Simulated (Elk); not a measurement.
An Elk run on SmAg with settings drawn from a wide range, so not all are converged; totals and levels move with the basis, and no second program has checked them. Method: Elk 11.2.3 with local patches, DFT, AM05, all-electron APW+lo, Dirac cores, scalar-relativistic bands. Elk's input is in atomic units.

Command: `OMP_NUM_THREADS=1 elk` The run took 0.02 s on 1 thread of Arm Neoverse V1 (shared host), peak memory 0.04 GiB.

```
tasks
  0
  110
  115
  15

xctype
  30

rgkmax
  6.5

gmaxvr
  16

lmaxapw
  8

lmaxo
  6

lmaxi
  2

nrmtscf
  1

nempty
  8

epspot
  1e-07

epsengy
  1e-05

maxscl
  60

swidth
  0.001

stype
  0

lradstp
  4

mixtype
  3

hmaxvr
  6

reducebf
  0.5

spinpol
  .true.

tforce
  .true.

sppath
  './'

avec
  6.89437900074 0.00000000000 0.00000000000
  0.00000000000 6.89437900074 0.00000000000
  0.00000000000 0.00000000000 6.89437900074

atoms
  2
  'Sm.in'
  1
  0.500000000000 0.500000000000 0.500000000000   0.000 0.000 -0.200
  'Ag.in'
  1
  0.000000000000 0.000000000000 0.000000000000   0.000 0.000 0.000

ngridk
  9 9 9
```

Muffin-tin radii in the species files: Ag 2.60, Sm 2.80 bohr.

The geometry is COD entry 1509544, unchecked; take it as a test cell. The listed cell was then made from it by scaling, straining or moving an atom.

**Question.** What does the run give?

**Answer.** It refused before any iteration.
```
Error(init0): requested spin-polarised run with spin-unpolarised
 exchange-correlation functional
```
